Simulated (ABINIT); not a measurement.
Runs of ABINIT 10.8.3 (patched build) on NbB2. The structure is hexagonal, space group P6/mmm (No. 191). The conventional cell has a = 3.086 Å, b = 3.086 Å, c = 3.306 Å, α = 90.00°, β = 90.00°, γ = 120.00°. Nb (site symmetry 6/mmm) has 12 B at 2.43 Å as nearest neighbours. Around B (site symmetry -6m2) lie 3 B at 1.78 Å. 

| task | level | potentials or basis | cell | k mesh | cutoff (eV) | fine-grid cutoff | cell freedom (optcell) | optimiser (ionmov) | cutoff smearing ecutsm (Ha) | force stop (Ha/bohr) | gap on the mesh (eV) | pressure (GPa) | relaxed volume (Å³/atom) |
| --- | --- | --- | --- | --- | --- | --- | --- | --- | --- | --- | --- | --- | --- |
| single point | PBEsol | PseudoDojo NC SR PBEsol v0.4.1 standard | as given | 8 × 8 × 6 | 1007 | - | - | - | - | - | none | 0.8 | - |
| positron lifetime | LDA | JTH PAW LDA v2.0 | as given | 7 × 7 × 6 | 435 | 870.764 eV | - | - | - | - | none | (a) | - |
| relaxation of cell and atoms | PBEsol | PseudoDojo NC SR PBEsol v0.4.1 standard | relaxed | 8 × 8 × 6 | 1116 | - | 2 | 2 | 0.5 | 2e-05 | none | 0.0 | (b) |
| relaxation of cell and atoms | LDA | JTH PAW LDA v2.0 | relaxed | 8 × 8 × 6 | 435 | 870.764 eV | 2 | 2 | 0.5 | 2e-05 | none | 0.0 | 8.95 |
| optical spectrum | PBEsol | PseudoDojo NC SR PBEsol v0.4.1 standard | as given | 12 × 12 × 8, shifted | 1007 | - | - | - | - | - | - | 0.6 | - |

Alike in all rows: no spin polarisation; smearing fermi-dirac 0.05 eV.

Question: Fill in the values left out.

Answer: (a) -5.4; (b) 9.12.

Caveats: the PAW basis is incomplete for the positron (some runs); the intraband (Drude) term is left out (some runs); spectra need much finer meshes, so this one isn't converged (some runs).

A k mesh can miss the band edges, and the runs leave out spin-orbit coupling on Nb.

A gap of «none» marks a metal or a gap under the smearing width.

Not every run made on this cell is shown here.

Run times: 5 timed runs behind this (inputs of 3 atoms) took 8.8 to 76 s of wall time each (median 16 s), on 1 to 4 threads or MPI ranks of various AMD EPYC, Arm Neoverse and Intel Xeon processors. Among them: PBEsol single point, 14 s on one thread; LDA cell relaxation, 16 s on 4 MPI ranks; PBEsol cell relaxation, 64 s on 4 MPI ranks. The times give a sense of scale, and aren't a controlled comparison. The hosts were shared with other jobs.
